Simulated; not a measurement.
Energy landscape near a ZnO structure

Computed with DFT PBE, scalar-relativistic, plane waves, PAW.

Settings: cutoff 420 eV, Γ-centred mesh 9×9×4 on the computed 4-atom cell, Gaussian smearing of 0.02 eV; no spin polarisation.

Reference cell:

```
Zn O
1.0
     3.28797    0.00000    0.00000
    -1.64398    2.84746    0.00000
     0.00000    0.00000    7.13044
Zn O
2 2
Direct
  0.00000 0.00000 0.75000
  0.00000 0.00000 0.25000
  0.33333 0.66667 0.25000
  0.66667 0.33333 0.75000
```

Each variant moves atoms of this cell by the vectors given, if any (Å), and then applies a symmetric strain (tensor components, Cartesian axes). The reference cell isn't relaxed at this level. Energies are per atom at zero smearing, counted from the lowest variant. Pressure is positive in compression.

1. strain (xx yy zz yz xz xy, %) 1.89 1.04 1.68 -0.03 -0.03 0.44; moves: Zn1 (-0.008, 0.037, 0.019); Zn2 (0.072, 0.013, 0.036); O3 (-0.029, -0.047, -0.035); O4 (-0.035, -0.004, -0.020)
2. no strain; moves: O3 (-0.059, 0.050, 0.046)
3. strain (xx yy zz yz xz xy, %) -2.72 2.05 4.50 2.47 0.00 0.00; moves: Zn1 (0.000, 0.108, 0.259); Zn2 (0.000, -0.303, 0.014); O3 (0.000, 0.005, -0.082); O4 (0.000, 0.190, -0.191)
4. strain (xx yy zz yz xz xy, %) -1.16 1.15 1.24 0.51 -0.88 2.00; moves: Zn1 (0.042, -0.170, -0.171); Zn2 (-0.168, -0.048, 0.171); O3 (0.153, 0.058, -0.196); O4 (-0.026, 0.161, 0.196)
5. strain (xx yy zz yz xz xy, %) -0.75 -0.75 8.25 0.00 0.00 0.00
6. no strain; moves: O3 (0.003, -0.024, -0.038)
7. strain (xx yy zz yz xz xy, %) 3.98 3.98 6.98 0.00 0.00 0.00; moves: Zn1 (0.000, 0.000, -0.030); Zn2 (0.000, 0.000, -0.030); O3 (0.000, 0.000, 0.030); O4 (0.000, 0.000, 0.030)
8. strain (xx yy zz yz xz xy, %) -0.62 -0.62 -6.62 0.00 0.00 0.00

```
variant  ΔE (meV/atom) P (GPa) largest force (eV/Å) gap on mesh (eV) space group
      1              ?        ?                     ?                 ?            ?
      2              ?        ?                     ?                 ?            ?
      3          181.4     2.39                  1.95              0.91           Cm
      4          497.9     7.35                  6.67              0.65           C2
      5            0.0     1.13                  0.00              0.93     P6_3/mmc
      6            1.8    -0.68                  0.30              0.79           P1
      7           69.0    -8.47                  0.15              0.85       P6_3mc
      8            4.4     1.33                  0.00              0.76     P6_3/mmc
```

Q: Give the withheld rows.

A:
| variant | ΔE (meV/atom) | P (GPa) | largest force (eV/Å) | gap on mesh (eV) | space group |
| --- | --- | --- | --- | --- | --- |
| 1 | 32.0 | -3.52 | 0.88 | 0.72 | P1 |
| 2 | 10.8 | -0.41 | 1.07 | 0.73 | P1 |

An odd mesh misses points on the zone edge, so a gap read on it can be too wide.

Timing: 8 timed runs behind this (PBE single point; inputs of 4 atoms) took 5.5 to 52 s of wall time each (median 34 s), on one thread (processor not recorded). Launch command: `dft run input.yaml --threads 1 --pin off --max-ram 1331MiB --backend cpu --events-out ev --progress --plain --runs-dir out`. The program was a development build.
